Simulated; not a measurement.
# MnMoO4: the cost of one run

Computed with an electronic-structure code (DFT, PAW plane waves, r2scan, unless a step's input says otherwise).

## 1. The structure to begin with

It takes space group C2/m (No. 12, monoclinic). The conventional cell has a = 10.469 Å, b = 9.516 Å, c = 7.143 Å, α = 90.00°, β = 106.28°, γ = 90.00°. Around Mn (site symmetry 2) lie 6 O at 2.10 to 2.25 Å. Mn (site symmetry m) is surrounded by 6 O at 2.09 to 2.23 Å. Mo (site symmetry m) is surrounded by 4 O at 1.72 to 1.85 Å. Around Mo (site symmetry 2) lie 4 O at 1.73 to 1.80 Å. Around O (site symmetry 1) lie 1 Mo at 1.72 Å and 1 Mn at 2.10 Å. Around O (site symmetry 1) lie 1 Mo at 1.80 Å and 2 Mn at 2.15 to 2.20 Å. Around O (site symmetry 1) lie 1 Mo at 1.73 Å and 1 Mn at 2.12 Å. O (site symmetry m) has 1 Mo at 1.74 Å and 1 Mn at 2.09 Å in its first shell of neighbours. Only part of the 9 independent sites is listed.

Coordinates:

```xyz
24
Lattice="5.2345 -4.7580 0.0000 5.2345 4.7580 0.0000 -2.0024 0.0000 6.8566" Properties=species:S:1:pos:R:3 pbc="T T T"
Mn    4.2333   -3.0167    3.4283
Mn    4.2333    3.0167    3.4283
Mn    8.0485    0.0000    0.9510
Mn    0.4181    0.0000    5.9056
Mo    2.0229    0.0000    2.7768
Mo    6.4437    0.0000    4.0797
Mo    5.2345   -2.3638    0.0000
Mo    5.2345    2.3638    0.0000
O     2.8752    1.4312    3.2212
O     5.5914    1.4312    3.6354
O     5.5914   -1.4312    3.6354
O     2.8752   -1.4312    3.2212
O     4.4177    3.2878    1.3055
O     4.0489    3.2878    5.5511
O     4.0489   -3.2878    5.5511
O     4.4177   -3.2878    1.3055
O     6.4508   -1.3817    0.7426
O     2.0157   -1.3817    6.1140
O     2.0157    1.3817    6.1140
O     6.4508    1.3817    0.7426
O     1.8170    0.0000    1.0518
O     6.6496    0.0000    5.8048
O     8.0616    0.0000    3.1780
O     0.4050    0.0000    3.6786
```

## 2. A run

The input, input.yaml:

```yaml
crystal:
  lattice:
    - [5.2345, -4.758, 0.0]
    - [5.2345, 4.758, 0.0]
    - [-2.00240902, 0.0, 6.85658859]
  atoms:
    - { symbol: Mn, position: [0.81701, 0.18299, 0.5], spin: 4.5 }
    - { symbol: Mn, position: [0.18299, 0.81701, 0.5], spin: 4.5 }
    - { symbol: Mn, position: [0.79532, 0.79532, 0.1387], spin: 4.5 }
    - { symbol: Mn, position: [0.20468, 0.20468, 0.8613], spin: 4.5 }
    - { symbol: Mo, position: [0.27069, 0.27069, 0.40499] }
    - { symbol: Mo, position: [0.72931, 0.72931, 0.59501] }
    - { symbol: Mo, position: [0.7484, 0.2516, 0.0] }
    - { symbol: Mo, position: [0.2516, 0.7484, 0.0] }
    - { symbol: O, position: [0.2141, 0.5149, 0.4698] }
    - { symbol: O, position: [0.4851, 0.7859, 0.5302] }
    - { symbol: O, position: [0.7859, 0.4851, 0.5302] }
    - { symbol: O, position: [0.5149, 0.2141, 0.4698] }
    - { symbol: O, position: [0.1129, 0.8039, 0.1904] }
    - { symbol: O, position: [0.1961, 0.8871, 0.8096] }
    - { symbol: O, position: [0.8871, 0.1961, 0.8096] }
    - { symbol: O, position: [0.8039, 0.1129, 0.1904] }
    - { symbol: O, position: [0.7821, 0.4917, 0.1083] }
    - { symbol: O, position: [0.5083, 0.2179, 0.8917] }
    - { symbol: O, position: [0.2179, 0.5083, 0.8917] }
    - { symbol: O, position: [0.4917, 0.7821, 0.1083] }
    - { symbol: O, position: [0.2029, 0.2029, 0.1534] }
    - { symbol: O, position: [0.7971, 0.7971, 0.8466] }
    - { symbol: O, position: [0.8587, 0.8587, 0.4635] }
    - { symbol: O, position: [0.1413, 0.1413, 0.5365] }
  symmetry: { tolerance: 0.0003 }
hamiltonian:
  xc: r2scan
  pseudopotentials: { kind: paw, paw: { folder: soft_1 } }
basis:
  ecutwfc: 500
magnetization:
  spin_polarized: true
scf:
  occupations: { method: fermi_dirac, width: 0.05 }
kpoints:
  mp_grid: { grid: [3, 3, 3], shift: [0, 0, 0] }
output:
  forces: true
  stress: true
  eigenvalues: true
  write_density: true
  write_potential: true
  elf: true
  volumetric_format: npy
```

Run with:

```bash
$ dft run input.yaml --threads 6 --pin off --max-ram 14336MiB --backend cpu --events-out ev --progress --plain --runs-dir out
```

**Question.** How long does this run take on 6 threads of Arm Neoverse V1, shared host, and how much memory does it need?

About 83 s, with a peak of 3.2 GiB.
